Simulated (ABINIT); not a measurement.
A run of ABINIT 10.8.3 (patched build) is set up as follows.

run.abi

```
ndtset 3

pp_dirpath "./"
pseudos "Bi.upf, La.upf"

acell 8.7724035027 8.7724035027 8.7724035027
rprim
     0.0000000000     0.7071067812     0.7071067812
     0.7071067812     0.0000000000     0.7071067812
     0.7071067812     0.7071067812     0.0000000000
ntypat 2
znucl 83 57
natom 2
typat 1 2
xred
            1/2            1/2            1/2
            0.0            0.0            0.0

ecut 50.0

ngkpt 8 8 8
nshiftk 4
shiftk
     0.5000000000     0.5000000000     0.5000000000
     0.5000000000     0.0000000000     0.0000000000
     0.0000000000     0.5000000000     0.0000000000
     0.0000000000     0.0000000000     0.5000000000
istwfk *1

ixc -116133

occopt 4
tsmear 0.2 eV

nstep 80

iomode 3
prteig 0
prtebands 0

nband1 20
tolvrs1 1.0e-12
prtden1 1
prtwf1 0
kptopt1 1

iscf2 -3
getden2 1
nband2 23
nbdbuf2 4
tolwfr2 1.0e-12
nstep2 120
prtden2 0
kptopt2 1

optdriver3 8
wfk_task3 "wfk_optics_fullbz"
getwfk3 2
nband3 19
kptopt3 1
prtevk3 1
inclvkb3 2
```

The input optic.abi:

```
&FILES
 ddkfile_1 = 'runo_DS3_1_EVK.nc',
 ddkfile_2 = 'runo_DS3_2_EVK.nc',
 ddkfile_3 = 'runo_DS3_3_EVK.nc',
 wfkfile = 'runo_DS3_WFK.nc'
/
&PARAMETERS
 broadening = 0.007350,
 domega = 0.002,
 maxomega = 0.8,
 scissor = 0.000000,
 tolerance = 0.002
/
&COMPUTATIONS
 num_lin_comp = 1,
 lin_comp = 11,
 num_nonlin_comp = 0
/
```

Potentials or basis: PseudoDojo NC SR PBEsol v0.4.1 standard.

Launch:

```bash
$ mpirun --bind-to none -np 4 abinit run.abi > log 2>&1
$ optic optic.abi > optic.log 2>&1
```

Problem. Estimate the pressure.

Solution. -0.2 GPa.

Dielectric function (mean over the directions given):
| energy (eV) | real part | imaginary part |
| --- | --- | --- |
| 0.33 | 29.29 | 19.94 |
| 0.76 | 12.26 | 14.98 |
| 1.31 | 10.40 | 13.63 |
| 1.74 | 7.11 | 10.77 |
| 2.29 | 6.55 | 13.07 |
| 2.83 | 4.17 | 13.47 |
| 3.27 | 0.44 | 13.22 |
| 3.81 | -1.18 | 10.04 |
| 4.25 | -2.35 | 10.38 |
| 4.79 | -5.38 | 8.03 |
| 5.33 | -6.89 | 3.90 |
| 5.77 | -4.84 | 1.37 |
| 6.31 | -3.06 | 0.55 |
| 6.75 | -2.17 | 0.34 |
| 7.29 | -1.43 | 0.22 |
| 7.84 | -0.93 | 0.16 |
| 8.27 | -0.61 | 0.13 |
| 8.82 | -0.30 | 0.10 |
| 9.36 | -0.04 | 0.09 |
| 9.80 | 0.16 | 0.09 |
| 10.34 | 0.39 | 0.18 |
| 10.78 | 0.45 | 0.27 |
| 11.32 | 0.41 | 0.28 |
| 11.86 | 0.58 | 0.21 |
| 12.30 | 0.73 | 0.36 |
| 12.84 | 0.58 | 0.49 |
| 13.28 | 0.42 | 0.33 |
| 13.82 | 0.55 | 0.11 |
| 14.37 | 0.73 | 0.06 |
| 14.80 | 0.85 | 0.05 |
| 15.35 | 0.99 | 0.06 |
| 15.89 | 1.17 | 0.08 |
| 16.33 | 1.36 | 0.16 |
| 16.87 | 1.57 | 0.43 |
| 17.31 | 1.61 | 0.67 |
| 17.85 | 1.46 | 1.01 |
| 18.39 | 1.24 | 1.11 |
| 18.83 | 1.42 | 1.32 |
| 19.38 | 0.86 | 2.08 |
| 19.92 | -0.18 | 1.99 |

Caveat: the intraband (Drude) term is left out; spectra need much finer meshes, so this one isn't converged; independent-particle spectra lack excitons.

The ABINIT run behind this (2 atoms in its input) took 17 min on 4 MPI ranks of Arm Neoverse V1. The host was shared with other jobs, which can slow a run.
